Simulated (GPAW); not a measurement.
# MoP (P-6m2) in GPAW: notebook, part 2 of 2

GPAW 26.7.0. Earlier steps stand in the parts before.

## 4. Relaxation of cell and atoms, BLYP

The input, run.py:

```python
from ase import Atoms
from ase.filters import FrechetCellFilter
from ase.io import write
from ase.optimize import BFGS
from gpaw import GPAW, PW, setup_paths

setup_paths.insert(0, '.')

atoms = Atoms(['Mo', 'P'],
              cell=[[3.223, 0.0, 0.0],
                    [-1.6115, 2.7911998764, 0.0],
                    [0.0, 0.0, 3.191]],
              scaled_positions=[[0.0, 0.0, 0.0],
                                [0.3333333333, 0.6666666667, 0.5]],
              pbc=True)

calc = GPAW(mode=PW(600),
            xc='BLYP',
            kpts={'size': (10, 10, 8), 'gamma': True},
            occupations={'name': 'fermi-dirac', 'width': 0.05},
            nbands=20,
            convergence={'density': 1e-05, 'forces': 0.0001},
            eigensolver='davidson',
            maxiter=150,
            txt='gpaw.txt')
atoms.calc = calc
opt = BFGS(FrechetCellFilter(atoms), trajectory='relax.traj', logfile='-')
done = opt.run(fmax=0.02, steps=40)
calc.write('gs.gpw')
write('result.traj', atoms)
print('Converged:', done)
print('Cell:', atoms.cell.cellpar().round(4))
print('Volume:', round(atoms.get_volume(), 4))
print(atoms.get_scaled_positions().round(5))
```

Potentials or basis: PAW data sets generated in the run's folder for this functional, pw.

On the command line:

```console
> gpaw-setup -f BLYP Mo P
> OMP_NUM_THREADS=1 python run.py
```

Hardware: 1 thread of Intel Xeon Platinum 8259CL at 2.50GHz (Skylake/Cascade Lake), shared host.

It converged, with:

```yaml
Free_energy: -15.5444 eV
Relaxed_volume: 15.28 Å³/atom
Relaxed_cell: a = 3.310 Å, b = 3.310 Å, c = 3.222 Å, α = 90.00°, β = 90.00°, γ = 120.00°
Space_group_after_relaxing_to_0.05_Å: P-6m2 (No. 187)
Energy_gained_by_relaxing: 36.6 meV/atom
Ionic_steps: 7
Pressure_after_relaxing: -0.1 GPa
Band_gap_on_the_k_mesh: none (metal or under the smearing width)
```

The path:
```
step  energy change (eV)  largest force (eV/Å)  pressure (GPa)  volume (Å³)
   1              0.0000                0.0000           13.00        28.71
   2             -0.0459                0.0000            7.19        29.43
   3             -0.0706                0.0000            0.41        30.43
   4             -0.0716                0.0000           -0.16        30.53
   5             -0.0728                0.0000           -0.54        30.63
   6             -0.0731                0.0000           -0.31        30.61
   7             -0.0731                0.0000           -0.06        30.57
```

Final structure:
```yaml
crystal:
  lattice:
    - [3.30990, 0.00000, 0.00000]
    - [-1.65495, 2.86645, 0.00000]
    - [0.00000, 0.00000, 3.22206]
  atoms:
    - { symbol: Mo, position: [0.00000, 0.00000, 0.00000] }
    - { symbol: P, position: [0.33333, 0.66667, 0.50000] }
```

Levels at points of the mesh, in eV from the Fermi level:
| k point | band 6 | band 7 | band 8 | band 9 | band 10 | band 11 | band 12 | band 13 | band 14 | band 15 |
| --- | --- | --- | --- | --- | --- | --- | --- | --- | --- | --- |
| (0.00, 0.00, 0.00) | -3.61 | -3.13 | -3.13 | -0.56 | 0.26 | 0.26 | 3.80 | 3.80 | 5.42 | 8.80 |
| (0.00, 0.00, 0.50) | -7.27 | -2.63 | -2.63 | -1.47 | -1.47 | 1.36 | 2.78 | 2.78 | 7.87 | 8.70 |
| (0.50, 0.50, 0.00) | -6.69 | -3.52 | -3.21 | -1.36 | -0.33 | 1.51 | 1.98 | 4.47 | 6.22 | 8.30 |
| (0.50, 0.50, 0.50) | -5.69 | -4.87 | -4.17 | -0.78 | 1.20 | 1.71 | 3.23 | 4.73 | 6.08 | 6.35 |

Caveat: the real-space grid changes only in steps as the cell moves.

## 5. Single point, PBE

The input, run.py:

```python
from ase.dft.bandgap import bandgap
from ase.io import read, write
from ase.units import GPa
from gpaw import GPAW, PW

atoms = read('POSCAR')

calc = GPAW(mode=PW(600),
            xc='PBE',
            kpts={'size': (10, 10, 8), 'gamma': True},
            occupations={'name': 'methfessel-paxton', 'order': 0, 'width': 0.012},
            nbands=20,
            convergence={'density': 1e-05, 'energy': 1e-05},
            maxiter=150,
            txt='gpaw.txt')
atoms.calc = calc
energy = atoms.get_potential_energy()
forces = atoms.get_forces()
stress = atoms.get_stress()
calc.write('gs.gpw')
write('result.traj', atoms)
print(f'Energy: {energy:.6f} eV')
print('Forces (eV/A):')
print(forces.round(4))
print('Stress (GPa):', (stress / GPa).round(3))
print('Fermi level:', round(calc.get_fermi_level(), 4), 'eV')
print(f'Gap: {bandgap(calc)[0]:.4f} eV, direct: {bandgap(calc, direct=True)[0]:.4f} eV')
```

The input, POSCAR:

```
MoP
1.0
    3.2230000000      0.0000000000      0.0000000000
   -1.6115000000      2.7911998764      0.0000000000
    0.0000000000      0.0000000000      3.1910000000
Mo P
1 1
Direct
    0.0000000000      0.0000000000      0.0000000000
    0.3333333333      0.6666666667      0.5000000000
```

Potentials or basis: GPAW PAW data sets (gpaw-data 1.2.1), pw.

On the command line:

```console
> OMP_NUM_THREADS=1 python run.py
```

It converged, with:

| Quantity | Value |
| --- | --- |
| Free energy | -17.9691 eV |
| Pressure | 2.9 GPa |
| Band gap on the k mesh | none (metal or under the smearing width) |

Stress tensor (GPa, compression positive):
```
3.17 0.00 0.00
0.00 3.17 0.00
0.00 0.00 2.47
```

Levels at points of the mesh, in eV from the Fermi level:
```
           k point  band 8  band 9  band 10  band 11  band 12  band 13
(0.00, 0.00, 0.00)   -3.29   -0.73     0.26     0.26     4.11     4.11
(0.00, 0.00, 0.50)   -2.71   -1.67    -1.67     1.29     2.92     2.92
(0.50, 0.50, 0.00)   -3.71   -1.29    -0.43     1.69     2.32     4.63
(0.50, 0.50, 0.50)   -4.41   -1.05     1.40     1.78     3.52     5.06
```

## 6. Overview

| task | level | potentials or basis | cell | smearing | optimizer | fmax | max steps | convergence | eigensolver | gap on the mesh (eV) | pressure (GPa) | relaxed volume (Å³/atom) |
| --- | --- | --- | --- | --- | --- | --- | --- | --- | --- | --- | --- | --- |
| single point | PBE | GPAW PAW data sets (gpaw-data 1.2.1), pw | as given | gaussian 0.011 eV | - | - | - | - | - | none | 2.9 | - |
| relaxation of cell and atoms | PBE | GPAW PAW data sets (gpaw-data 1.2.1), pw | relaxed | fermi-dirac 0.05 eV | BFGS | 0.05 eV/Å | 60 | density=1e-05 forces=0.0001 | - | none | -0.1 | 14.56 |
| relaxation of cell and atoms | BLYP | PAW data sets generated in the run's folder for this functional, pw | relaxed | fermi-dirac 0.05 eV | BFGS | 0.02 eV/Å | 40 | density=1e-05 forces=0.0001 | davidson | none | -0.1 | 15.28 |
| single point | PBE | GPAW PAW data sets (gpaw-data 1.2.1), pw | as given | gaussian 0.012 eV | - | - | - | - | - | none | 2.9 | - |

Alike in all rows: no spin polarisation; k mesh 10 × 10 × 8; cutoff (eV) 600.

Caveats: the real-space grid changes only in steps as the cell moves (some runs).

Absolute energies hang on the potentials; compare differences alone.
